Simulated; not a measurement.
The system is LaBi.

```
CELL_PARAMETERS angstrom
0.00000 3.28250 3.28250
3.28250 0.00000 3.28250
3.28250 3.28250 0.00000
ATOMIC_POSITIONS crystal
Bi 0.50000 0.50000 0.50000
La 0.00000 0.00000 0.00000
```

```yaml
Program: an electronic-structure code
Task: single point
Functional: PBEsol
Potentials_or_basis: built-in PAW
Cutoff: "420 eV (not typed: the program's choice for these potentials)"
k_mesh: 7 × 7 × 7
Occupations: fermi-dirac, width 0.05 eV
Spin: no spin polarisation
```

On this cell: pressure -0.2 GPa; largest force zero by symmetry; band gap on the k mesh none (metal or under the smearing width).

The same run follows on a disturbed copy (atoms moved at random, drawn with an rms of 0.05 Å):

```
Bi La
1.0
     0.00000    3.28250    3.28250
     3.28250    0.00000    3.28250
     3.28250    3.28250    0.00000
Bi La
1 1
Direct
  0.49889 0.50429 0.47863
  0.00438 0.00428 0.99654
```

**Question.** What changes?

**Answer.** The energy (extrapolated to zero smearing) moves by +8.6 meV/atom; pressure 0.0 GPa; largest force 0.349 eV/Å; band gap on the k mesh none (metal or under the smearing width).

Forces on the atoms (eV/Å):
```
Bi   0.208  0.273  0.063
La  -0.208 -0.273 -0.063
```

Stress tensor (GPa, compression positive):
```
-0.03 -0.11 -0.03
-0.11  0.11 -0.03
-0.03 -0.03 -0.20
```

Caveats: spin-orbit coupling is left out, which moves the levels of the heavy elements; the PAW data sets come from PBE, with cores solved anew for the run's functional, which leaves a small shift of forces and pressure.

Run times: of two timed runs behind this (PBEsol single point; inputs of 2 atoms), the shorter took 2.7 s of wall time and the longer 18 s, on one thread of Intel Xeon at 2.3 GHz. Launch command: `dft run input.yaml --threads 1 --pin off --max-ram 3584MiB --backend cpu --events-out ev --progress --plain --runs-dir out`. The hosts were shared, and the program was a development build.
